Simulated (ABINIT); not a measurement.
Crystal: TiRh.

```
Rh Ti
1.0
     2.98800    0.00000    0.00000
     0.00000    2.98800    0.00000
     0.00000    0.00000    3.35000
Rh Ti
1 1
Direct
  0.00000 0.00000 0.00000
  0.50000 0.50000 0.50000
```

Base run:

```yaml
Program: ABINIT 10.8.3 (patched build)
Functional: LDA
Potentials_or_basis: JTH PAW PBE v2.0
Cutoff: 517 eV
k_mesh: 9 × 9 × 8
Occupations: fermi-dirac, width 0.05 eV
Spin: no spin polarisation
```

Its results: band gap on the k mesh none (metal or under the smearing width); pressure -11.5 GPa.

**Question.** The run is repeated on the same cell with these changes: functional from LDA to PW91. What comes out?

**Answer.** Band gap on the k mesh none (metal or under the smearing width); pressure 0.5 GPa.

PW91 binds less tightly than LDA, so the same cell stands under more pressure.

Caveats: the PAW data sets were made with another functional, which shifts forces and pressure a little.

Wall times with 2 atoms in the input: LDA single point, 44 s; PW91 single point, 49 s. They ran on one thread of Arm Neoverse V2. Launch command: `abinit run.abi > log 2>&1`. Each time covers all that its run computed. The hosts were shared with other jobs.
